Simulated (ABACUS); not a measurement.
VClO:

```
V Cl O
1.0
     3.30000    0.00000    0.00000
     0.00000    3.78000    0.00000
     0.00000    0.00000    7.91000
V Cl O
2 2 2
Direct
  0.50000 0.00000 0.88520
  0.00000 0.50000 0.11480
  0.00000 0.00000 0.67210
  0.50000 0.50000 0.32790
  0.00000 0.00000 0.04580
  0.50000 0.50000 0.95420
```

Base run:

```yaml
Program: ABACUS 3.10.1
Functional: PBEsol
Potentials_or_basis: PseudoDojo NC SR 0.4.1 PBEsol standard
Cutoff: 1143 eV
Density_cutoff: 4572 eV
Basis: plane waves
k_mesh: 6 × 6 × 3
Occupations: fermi-dirac, width 0.05 eV
Spin: collinear spin, ferromagnetic start
Starting_moments: "[2.0, 2.0, 0.0, 0.0, 0.0, 0.0] μB"
```

Its results: band gap on the k mesh none (metal or under the smearing width); pressure -3.0 GPa; net moment 4.00 μB per cell; largest force 0.336 eV/Å.

Problem. The run is repeated on the same cell with these changes: functional from PBEsol to LDA; potentials or basis from PseudoDojo NC SR 0.4.1 PBEsol standard to PseudoDojo NC SR 0.4.1 LDA standard. What comes out?

Solution. Band gap on the k mesh none (metal or under the smearing width); pressure -6.8 GPa; net moment 4.00 μB per cell; largest force 0.545 eV/Å.

Caveats: semilocal functionals often make such compounds metallic where correlation or magnetic order opens a gap, which also shifts bond lengths.

Wall-clock times with 6 atoms in the input: LDA band structure, 1.8 min; PBEsol band structure, 1.9 min. They ran on 4 MPI ranks of Intel Xeon 6975P-C (Granite Rapids). Launch command of the longer: `OMP_NUM_THREADS=1 mpirun -np 4 abacus > log`. This isn't a like-for-like benchmark. The hosts were shared with other jobs, which can slow a run.
